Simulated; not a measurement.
CuO (Tenorite):

```xyz
4
Lattice="2.3447 -1.7134 0.0000 2.3447 1.7134 0.0000 -0.8606 0.0000 5.0594" Properties=species:S:1:pos:R:3 pbc="T T T"
Cu    0.7420   -0.8457    2.5297
Cu    1.1723    0.8457    0.0000
O     1.6421    0.2841    3.8133
O     2.0724   -0.2841    1.2836
```

| Item | Value |
| --- | --- |
| Program | unnamed code |
| Task | single point |
| Functional | PBE |
| Potentials or basis | built-in PAW |
| Cutoff | 420 eV (not typed: the program's choice for these potentials) |
| k mesh | 10 × 10 × 5 |
| Occupations | fermi-dirac, width 0.05 eV |
| Spin | no spin polarisation |

On this cell: pressure 5.7 GPa; largest force 0.759 eV/Å; band gap on the k mesh none (metal or under the smearing width).

The same run follows on a disturbed copy (atoms moved at random, drawn with an rms of 0.05 Å):

```
CELL_PARAMETERS angstrom
2.34465 -1.71340 0.00000
2.34465 1.71340 0.00000
-0.86055 0.00000 5.05944
ATOMIC_POSITIONS crystal
Cu 0.50570 0.99000 0.49524
Cu 0.01154 0.50101 0.99728
O 0.40012 0.57752 0.76099
O 0.57635 0.41408 0.25814
```

What does the disturbed cell give?

The energy (extrapolated to zero smearing) moves by +19.5 meV/atom; pressure 6.5 GPa; largest force 1.579 eV/Å; band gap on the k mesh none (metal or under the smearing width).

Forces in eV/Å, atoms in the order of the input:
```
Cu  -0.212  0.228  0.877
Cu  -1.119  0.520  0.811
O    0.907 -0.753 -1.052
O    0.424  0.004 -0.636
```

Stress tensor (GPa, compression positive):
```
 6.98 -0.01 -2.76
-0.01  6.85  0.74
-2.76  0.74  5.76
```

Caveats: the run has no spin polarisation; semilocal functionals often make such compounds metallic where correlation or magnetic order opens a gap, which also shifts bond lengths.

Time and hardware: of two timed runs behind this (PBE single point; inputs of 4 atoms), the shorter took 15 s of wall time and the longer 16 s, on one thread of Intel Xeon at 2.3 GHz. Launch command: `dft run input.yaml --threads 1 --pin off --max-ram 3584MiB --backend cpu --events-out ev --progress --plain --runs-dir out`. The hosts were shared, and the program was a development build.
